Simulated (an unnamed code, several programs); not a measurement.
A 3-atom cell of WN2 (P-6m2) from a materials database, relaxed with r2SCAN in the unnamed code (plane waves, PAW): the symmetry is P-6m2 (No. 187, hexagonal); a = 2.910 Å, c = 3.893 Å in the conventional setting, 9.52 Å³ an atom. W has 6 N at 2.09 Å and 6 W at 2.91 Å; N has 1 N at 1.42 Å and 3 W at 2.09 Å. The cell was then scaled with its shape and fractional coordinates held, which makes it stiffer than a relaxed compression. (Simulation; spin polarisation is off.)

| V (Å³/atom) | E (meV/atom) |
| --- | --- |
| 8.945 | 46.43 |
| 9.516 | 0.00 |
| 9.802 | 9.87 |
| 10.087 | 37.47 |

(1) Pass a cubic E = c₀ + c₁u + c₂u² + c₃u³, with u = V − 9.587 Å³, through these points.

(2) Where is the minimum, and what bulk modulus follows?

(3) Predict the energy and the pressure at the withheld volume, 9.231 Å³.

Results:

(1) c₀ = 0.61, c₁ = +17.500, c₂ = 123.818, c₃ = -22.7568 (meV and Å³).

(2) dE/du = 0 at u = -0.069, so V₀ = 9.52 Å³. B = V₀ d²E/dV² = 9.52 × (2c₂ + 6c₃u) = 9.52 × 257.103 = 2447 meV/Å³, and 1 meV/Å³ is 0.16022 GPa: 392 GPa. A third-order Birch-Murnaghan fit to all five points gives 9.52 Å³ and 389 GPa.

(3) With u = -0.356: E ≈ 11.10 meV and P = −dE/dV ≈ +12.71 GPa. The run gives 10.98 meV and, from its stress, +12.66 GPa.

Run times: 5 of the runs behind this (r2SCAN single point; inputs of 3 atoms) took 2.2 to 2.4 s of wall time each (median 2.4 s), on 2 threads of Arm Neoverse V2. Launch command: `dft run input.yaml --threads 2 --pin off --max-ram 2764MiB --backend cpu --events-out ev --progress --plain --runs-dir out`. The hosts were shared, so the times are rough. The unnamed code was a development build.
